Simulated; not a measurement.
Space group P6_3/mcm (No. 193). a = 7.583 Å, b = 7.583 Å, c = 5.218 Å, α = 90.00°, β = 90.00°, γ = 120.00°
```tsv
atom	site	symmetry	x	y	z
Ti	4d	3.2	0.3333	0.6667	0.0000
Ti	6g	m2m	0.2505	0.0000	0.2500
Ge	6g	m2m	0.6105	0.0000	0.2500
```

Equation of state of this Ti5Ge3 structure (not necessarily the ground state), with shape and atoms relaxed at each volume where symmetry leaves them free. It has no gap at any of these volumes. Level of theory: DFT PBE, scalar-relativistic, plane waves, PAW.

Cutoff 420 eV; k points 6×6×8 on the computed 16-atom cell (Γ-centred); Gaussian smearing, width 0.10 eV; no spin polarisation.

```tsv
V (Å³/atom)	E − E(largest V) (meV/atom)	P (GPa)
14.292	62.30	21.69
14.779	6.98	14.92
15.266	-29.28	9.14
15.754	-49.29	4.20
16.241	-55.43	-0.01
16.728	-49.76	-3.59
17.215	-34.03	-6.64
17.865	0.00	-9.99
```

Fit a third-order Birch–Murnaghan equation to E(V).

V0 = 16.24 Å³/atom, B0 = 129 GPa, B0' = 4.3.

Cost: 8 runs of about 72 core-minutes in all, on Intel Xeon Processor @ 2.70GHz (shared hosts).